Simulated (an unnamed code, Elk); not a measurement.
**Band structure of LiCl**

```
CELL_PARAMETERS angstrom
0.00000 2.56476 2.56476
2.56476 0.00000 2.56476
2.56476 2.56476 0.00000
ATOMIC_POSITIONS crystal
Li 0.00000 0.00000 0.00000
Cl 0.50000 0.50000 0.50000
```

Atom numbers follow the list: Li1, Cl2.

The cell is COD entry 1011314, as deposited and not checked against the literature; nothing was relaxed. It is an old determination, and later ones may differ.

The calculation used DFT, PBE, all-electron APW+lo, Dirac cores, scalar-relativistic bands in Elk 11.2.3 with local patches.

Numerical set-up: a Γ-centred 9×9×9 k mesh, Fermi–Dirac smearing of 0.0272 eV, R·Kmax = 8 on the mean sphere radius, lmax = 10, no spin polarisation; Elk's stock basis has no local orbital for empty d or f shells, so empty levels can lie too high; the unnamed code's LAPW agrees with Elk's plain run of this crystal within 0.15 eV in the gap (where the two part, Elk's levels and gaps are left out).

Points in fractions of the reciprocal vectors of this cell: Γ (0, 0, 0), X (0.5, 0, 0.5), U (0.625, 0.25, 0.625), K (0.375, 0.375, 0.75), L (0.5, 0.5, 0.5), W (0.5, 0.25, 0.75). The path joins them by straight lines in the order Γ–X–U–K–Γ–L–W–X; legs that retrace an earlier one aren't tabulated. Energies are in eV from the top of the valence band.

(1) Metal or insulator at this level of theory?

(2) Tabulate bands 2 to 8, counted from the lowest band of the run, along the path.

(3) What is the character of the state at the top of the valence band on the path?

(4) What is the character of the state at the bottom of the conduction band on the path?

Results:

(1) An insulator or semiconductor: gap 6.34 eV, direct at Γ.

(2) 
| k (1/Å) | point | band 2 | band 3 | band 4 | band 5 | band 6 | band 7 | band 8 |
| --- | --- | --- | --- | --- | --- | --- | --- | --- |
| 0.00 | Γ | -13.40 | 0.00 | 0.00 | 0.00 | 6.34 | 12.18 | 12.18 |
| 0.12 |  | -13.38 | -0.08 | -0.03 | -0.03 | 6.45 | 11.97 | 12.17 |
| 0.23 |  | -13.34 | -0.29 | -0.11 | -0.11 | 6.77 | 11.47 | 12.18 |
| 0.35 |  | -13.27 | -0.60 | -0.23 | -0.23 | 7.25 | 10.88 | 11.26 |
| 0.47 |  | -13.17 | -0.98 | -0.39 | -0.39 | 7.85 | 10.29 | 10.43 |
| 0.58 |  | -13.06 | -1.40 | -0.55 | -0.55 | 8.44 | 9.76 | 9.86 |
| 0.70 |  | -12.94 | -1.82 | -0.71 | -0.71 | 8.64 | 9.30 | 9.93 |
| 0.82 |  | -12.82 | -2.20 | -0.85 | -0.85 | 8.40 | 8.92 | 10.59 |
| 0.93 |  | -12.72 | -2.52 | -0.97 | -0.97 | 8.15 | 8.63 | 11.35 |
| 1.05 |  | -12.64 | -2.75 | -1.05 | -1.05 | 7.98 | 8.44 | 12.01 |
| 1.17 |  | -12.59 | -2.87 | -1.09 | -1.09 | 7.90 | 8.35 | 12.40 |
| 1.22 | X | -12.59 | -2.88 | -1.10 | -1.10 | 7.89 | 8.34 | 12.45 |
| 1.28 |  | -12.59 | -2.88 | -1.11 | -1.09 | 7.90 | 8.36 | 12.44 |
| 1.39 |  | -12.59 | -2.82 | -1.23 | -1.06 | 7.98 | 8.58 | 12.29 |
| 1.50 |  | -12.59 | -2.72 | -1.43 | -0.99 | 8.04 | 9.05 | 12.03 |
| 1.60 |  | -12.61 | -2.57 | -1.66 | -0.89 | 8.09 | 9.69 | 11.70 |
| 1.66 | U | -12.62 | -2.47 | -1.78 | -0.83 | 8.11 | 10.01 | 11.51 |
| 1.72 |  | -12.62 | -2.44 | -1.81 | -0.81 | 8.15 | 10.10 | 11.43 |
| 1.83 |  | -12.63 | -2.35 | -1.86 | -0.83 | 8.41 | 10.21 | 11.05 |
| 1.95 |  | -12.63 | -2.29 | -1.88 | -0.87 | 8.90 | 9.87 | 10.88 |
| 2.06 |  | -12.63 | -2.27 | -1.89 | -0.88 | 9.20 | 9.55 | 10.94 |
| 2.18 |  | -12.63 | -2.32 | -1.87 | -0.85 | 8.63 | 10.11 | 10.90 |
| 2.29 |  | -12.62 | -2.40 | -1.84 | -0.82 | 8.25 | 10.18 | 11.27 |
| 2.41 | K | -12.62 | -2.47 | -1.78 | -0.83 | 8.11 | 10.01 | 11.51 |
| 2.53 |  | -12.65 | -2.23 | -1.99 | -0.68 | 8.15 | 10.57 | 11.10 |
| 2.64 |  | -12.70 | -2.12 | -1.95 | -0.53 | 8.20 | 10.73 | 10.74 |
| 2.76 |  | -12.77 | -2.14 | -1.65 | -0.37 | 8.22 | 10.41 | 10.43 |
| 2.88 |  | -12.86 | -2.05 | -1.33 | -0.24 | 8.19 | 10.23 | 10.28 |
| 3.00 |  | -12.96 | -1.85 | -1.01 | -0.14 | 8.07 | 10.16 | 10.34 |
| 3.12 |  | -13.07 | -1.55 | -0.72 | -0.06 | 7.84 | 10.24 | 10.62 |
| 3.23 |  | -13.18 | -1.17 | -0.47 | -0.02 | 7.51 | 10.48 | 11.10 |
| 3.35 |  | -13.27 | -0.77 | -0.27 | 0.00 | 7.12 | 10.88 | 11.71 |
| 3.47 |  | -13.34 | -0.39 | -0.12 | 0.00 | 6.74 | 11.40 | 12.02 |
| 3.59 |  | -13.38 | -0.11 | -0.03 | 0.00 | 6.45 | 11.92 | 12.16 |
| 3.71 | Γ | -13.40 | 0.00 | 0.00 | 0.00 | 6.34 | 12.18 | 12.18 |
| 3.82 |  | -13.39 | -0.11 | -0.01 | -0.01 | 6.44 | 11.94 | 12.20 |
| 3.93 |  | -13.35 | -0.39 | -0.03 | -0.03 | 6.69 | 11.46 | 12.14 |
| 4.04 |  | -13.28 | -0.79 | -0.07 | -0.07 | 6.99 | 11.07 | 11.75 |
| 4.15 |  | -13.20 | -1.24 | -0.11 | -0.11 | 7.20 | 10.94 | 11.20 |
| 4.27 |  | -13.11 | -1.69 | -0.15 | -0.15 | 7.23 | 10.68 | 10.68 |
| 4.38 |  | -13.02 | -2.10 | -0.19 | -0.19 | 7.13 | 10.25 | 10.25 |
| 4.49 |  | -12.93 | -2.43 | -0.22 | -0.22 | 6.98 | 9.92 | 9.92 |
| 4.60 |  | -12.87 | -2.67 | -0.24 | -0.24 | 6.85 | 9.69 | 9.69 |
| 4.71 |  | -12.84 | -2.79 | -0.26 | -0.26 | 6.78 | 9.58 | 9.58 |
| 4.77 | L | -12.83 | -2.81 | -0.26 | -0.26 | 6.78 | 9.56 | 9.56 |
| 4.83 |  | -12.83 | -2.80 | -0.28 | -0.26 | 6.81 | 9.56 | 9.59 |
| 4.94 |  | -12.81 | -2.76 | -0.48 | -0.31 | 7.09 | 9.51 | 9.75 |
| 5.06 |  | -12.78 | -2.68 | -0.82 | -0.41 | 7.55 | 9.43 | 10.08 |
| 5.17 |  | -12.73 | -2.57 | -1.20 | -0.54 | 8.10 | 9.38 | 10.52 |
| 5.29 |  | -12.68 | -2.43 | -1.57 | -0.70 | 8.67 | 9.38 | 10.93 |
| 5.40 |  | -12.64 | -2.29 | -1.86 | -0.87 | 9.23 | 9.43 | 11.01 |
| 5.52 |  | -12.61 | -2.16 | -2.05 | -1.00 | 9.53 | 9.79 | 10.66 |
| 5.63 | W | -12.60 | -2.11 | -2.11 | -1.06 | 9.59 | 10.20 | 10.51 |
| 5.75 |  | -12.60 | -2.35 | -1.86 | -1.06 | 9.18 | 9.93 | 10.73 |
| 5.86 |  | -12.59 | -2.55 | -1.61 | -1.07 | 8.68 | 9.38 | 11.58 |
| 5.97 |  | -12.59 | -2.71 | -1.38 | -1.08 | 8.29 | 8.90 | 11.99 |
| 6.08 |  | -12.59 | -2.82 | -1.21 | -1.09 | 8.03 | 8.55 | 12.28 |
| 6.19 |  | -12.59 | -2.88 | -1.11 | -1.10 | 7.90 | 8.36 | 12.44 |
| 6.25 | X | -12.59 | -2.88 | -1.10 | -1.10 | 7.89 | 8.34 | 12.45 |

(3) Cl p 79 % inside the spheres, with 20 % between them (or in higher l).

(4) Cl s 20 %, Li s 10 % inside the spheres, with 70 % between them (or in higher l).

Wall time with 2 atoms in the input: unnamed code, 3.5 s, on one thread (processor not recorded). The unnamed code was a development build.
